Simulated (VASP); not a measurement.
GaS, 4 atoms in the cell. The typed cell holds 4 atoms: a = 8.256 Å, b = 8.256 Å, c = 8.256 Å, α = 25.21°, β = 25.21°, γ = 25.21°. The cell comes from a database or a generator and needn't be the stable form of this composition. The cell isn't the ideal one: atoms moved at random, drawn with an rms of 0.05 Å.

```yaml
Program: VASP 6.6.1
Task: single point
Functional: PBE
Potentials_or_basis: VASP PAW PBE potentials, release 64 (Ga_d, S)
Cutoff: 520 eV
k_mesh: 9 × 9 × 9
Occupations: fermi-dirac, width 0.05 eV
Spin: no spin polarisation
Further_INCAR_settings: ALGO = Normal; EDIFF = 1e-07; NBANDS = 27
```

Potentials or basis: VASP PAW PBE potentials, release 64 (Ga_d, S).

Command:

```bash
$ cat potpaw_PBE.64/Ga_d/POTCAR potpaw_PBE.64/S/POTCAR > POTCAR
$ mpirun -np 1 vasp_std > vasp.out
```

Hardware: 1 thread of Intel(R) Xeon(R) 6975P-C (Granite Rapids), with other jobs on the host.

Problem. How long does it take, and how much memory?

Solution. Run time: 34 min on 1 thread of Intel(R) Xeon(R) 6975P-C (Granite Rapids) (shared host), peak memory 1.1 GiB. Counts: scf iterations 16, k points 365.
